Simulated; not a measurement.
# PbSe with Ba replacing Pb, one structure, two calculations

Cell: a supercell of PbSe (rock salt type, Fm-3m) built from an entry of the Crystallography Open Database (COD), with the ions relaxed around the defect (PBE).

```
CELL_PARAMETERS angstrom
0.00000 9.18195 9.18195
9.18195 0.00000 9.18195
9.18195 9.18195 0.00000
ATOMIC_POSITIONS crystal
Ba 0.00000 0.00000 0.00000
Pb 0.00000 0.00000 0.33441
Pb 0.00000 0.00000 0.66559
Pb 0.00000 0.33441 0.00000
Pb 0.00000 0.33333 0.33333
Pb 0.00000 0.33441 0.66559
Pb 0.00000 0.66559 0.00000
Pb 0.00000 0.66559 0.33441
Pb 0.00000 0.66667 0.66667
Pb 0.33441 0.00000 0.00000
Pb 0.33333 0.00000 0.33333
Pb 0.33441 0.00000 0.66559
Pb 0.33333 0.33333 0.00000
Pb 0.33333 0.33333 0.33333
Pb 0.33471 0.33471 0.66529
Pb 0.33441 0.66559 0.00000
Pb 0.33471 0.66529 0.33471
Pb 0.33471 0.66529 0.66529
Pb 0.66559 0.00000 0.00000
Pb 0.66559 0.00000 0.33441
Pb 0.66667 0.00000 0.66667
Pb 0.66559 0.33441 0.00000
Pb 0.66529 0.33471 0.33471
Pb 0.66529 0.33471 0.66529
Pb 0.66667 0.66667 0.00000
Pb 0.66529 0.66529 0.33471
Pb 0.66667 0.66667 0.66667
Se 0.16679 0.16679 0.16679
Se 0.16679 0.16679 0.49964
Se 0.17169 0.17169 0.82831
Se 0.16679 0.49964 0.16679
Se 0.16604 0.50000 0.50000
Se 0.16604 0.50000 0.83396
Se 0.17169 0.82831 0.17169
Se 0.16604 0.83396 0.50000
Se 0.17169 0.82831 0.82831
Se 0.49964 0.16679 0.16679
Se 0.50000 0.16604 0.50000
Se 0.50000 0.16604 0.83396
Se 0.50000 0.50000 0.16604
Se 0.50000 0.50000 0.50000
Se 0.50000 0.50000 0.83396
Se 0.50000 0.83396 0.16604
Se 0.50000 0.83396 0.50000
Se 0.50036 0.83321 0.83321
Se 0.82831 0.17169 0.17169
Se 0.83396 0.16604 0.50000
Se 0.82831 0.17169 0.82831
Se 0.83396 0.50000 0.16604
Se 0.83396 0.50000 0.50000
Se 0.83321 0.50036 0.83321
Se 0.82831 0.82831 0.17169
Se 0.83321 0.83321 0.50036
Se 0.83321 0.83321 0.83321
```

Atom numbers follow the list; atoms alike are taken as one site, whose name carries the number of the first.

First run. Computed with an electronic-structure code: DFT, PBE, plane waves and PAW, scalar-relativistic, 420 eV cutoff, Γ-centred 2×2×2 k-points, Fermi–Dirac smearing 0.01 eV.

| site | atom | V_zz (10²¹ V/m²) | η |
| --- | --- | --- | --- |
| Ba | 1 | 0.00 | – |
| Pb2 | 2 | -0.58 | 0.05 |
| Pb15 | 15 | -3.04 | 0.00 |
| Se28 | 28 | -0.055 | 0.00 |
| Se30 | 30 | -8.89 | 0.00 |
| Se32 | 32 | -0.60 | 0.58 |

Second run. The same atoms and settings, except that the functional is r2SCAN and the cutoff is 500 eV.

(1) Given the first result, estimate the second.

Results:

(1) 

| site | atom | V_zz | η | change of V_zz |
| --- | --- | --- | --- | --- |
| Ba | 1 | 0.00 | – | 0.00 |
| Pb2 | 2 | -0.63 | 0.41 | -0.05 |
| Pb15 | 15 | -3.43 | 0.00 | -0.39 |
| Se28 | 28 | -0.062 | 0.00 | -0.01 |
| Se30 | 30 | -8.79 | 0.00 | +0.10 |
| Se32 | 32 | -0.56 | 0.52 | +0.04 |

The largest change of V_zz is on Pb15, from -3.04 to -3.43. In per cent, |V_zz| changes by +10 to +13 on Pb, -6 to -1 on Se (all sites that start above 0.5). Where |V_zz| stays above 0.1, η moves most on Pb2, from 0.05 to 0.41. Other sites with |V_zz| of 0.02 or less aren't listed.

The defect repeats with the cell of 54 atoms, so it feels its images: sites between two images don't show the values beside a lone defect, and zeros or small values of η there can come from the images' arrangement. The relaxation keeps the site symmetry m-3m of the start, so the impurity can't leave its site; a start off the site could end lower. Spin–orbit coupling is left out, which by the program's warning shifts gradients at and beside heavy atoms such as Pb by some per cent, and by up to a factor of two.
For the first run: With a gap of 0.4 eV on this mesh, small gradients can still move by 0.1 × 10²¹ V/m² or more as the k-mesh gets denser.
For the second run: With a gap of 0.7 eV on this mesh, small gradients can still move by 0.1 × 10²¹ V/m² or more as the k-mesh gets denser.

Of two timed runs behind this (inputs of 54 atoms), the shorter took 2 min of wall time and the longer 2.3 min, on 4 threads of Intel Xeon Platinum 8375C (Ice Lake). Launch command: `dft run input.yaml --threads 4 --pin off --max-ram 10240MiB --backend cpu --events-out ev --progress --plain --runs-dir out`. The hosts were shared with other jobs. The program was a development build.
